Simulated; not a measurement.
# Field gradients at the nuclei in Ca7H12Cl2

The cell is a computed structure from the Materials Project (it need not be an observed phase).

Space group P-6 (No. 174); a = 9.3152, c = 3.6719 Å, γ = 120.00°.

```csv
site,Wyckoff,site symmetry,x,y,z
Ca1,1f,-6..,0.6667,0.3333,0.5000
Ca2,3k,m..,0.0777,0.4386,0.5000
Ca5,3j,m..,0.7814,0.0514,0.0000
H8,3k,m..,0.3913,0.1759,0.5000
H10,3k,m..,0.3021,0.3921,0.5000
H14,3j,m..,0.5649,0.1182,0.0000
H15,3j,m..,0.0575,0.2854,0.0000
Cl20,1b,-6..,0.0000,0.0000,0.5000
Cl21,1c,-6..,0.3333,0.6667,0.0000
```

One atom of each set is listed.

All values are calculated (DFT, r2SCAN, plane waves and PAW, scalar-relativistic, 500 eV cutoff, Γ-centred 4×4×8 k-points, Fermi–Dirac smearing 0.05 eV), not measured.

Conventions: |V_zz| ≥ |V_yy| ≥ |V_xx|, η = (V_xx − V_yy)/V_zz, C_Q = eQV_zz/h.

⁴³Ca: I = 7/2, Q = -40.80 mb; ²H: I = 1, Q = 2.858 mb; Cl-37: I = 3/2, Q = -63.93 mb. Quadrupole moments are those of Pyykkö's year-2017 table.

```csv
site,atoms,first shell,"V_xx, V_yy, V_zz (10²¹ V/m²)",η,C_Q (MHz)
Ca1,1,9 H at 2.23–2.53 Å,"-0.82, -0.82, 1.63",0.00,-1.61
Ca2,3,"7 H at 2.23–2.62 Å, 2 Cl at 2.91 Å","0.38, 0.39, -0.76",0.02,0.754
Ca5,3,"7 H at 2.29–2.40 Å, 2 Cl at 2.95 Å","-0.74, -0.84, 1.57",0.06,-1.55
H8,3,4 Ca at 2.23–2.29 Å,"-0.016, -0.058, 0.074",0.56,0.005
H10,3,4 Ca at 2.34–2.36 Å,"-0.004, -0.036, 0.040",0.80,0.003
H14,3,5 Ca at 2.39–2.62 Å,"0.000, -0.025, 0.025",0.98,0.002
H15,3,4 Ca at 2.27–2.40 Å,"0.020, 0.037, -0.057",0.31,-0.004
Cl20,1,6 Ca at 2.95 Å,"-0.55, -0.55, 1.11",0.00,-1.71
Cl21,1,6 Ca at 2.91 Å,"-0.70, -0.70, 1.39",0.00,-2.16
```

An axis of threefold or higher order runs through Ca1, Cl20 and Cl21, so V_zz lies along it and η is zero.

Timing: the run behind this (21 atoms in its input) took 89 s of wall time on one thread of Arm Neoverse V2. Launch command: `dft run input.yaml --threads 1 --pin off --max-ram 2560MiB --backend cpu --events-out ev --progress --plain --runs-dir out`. The host was shared, and the program was a development build.
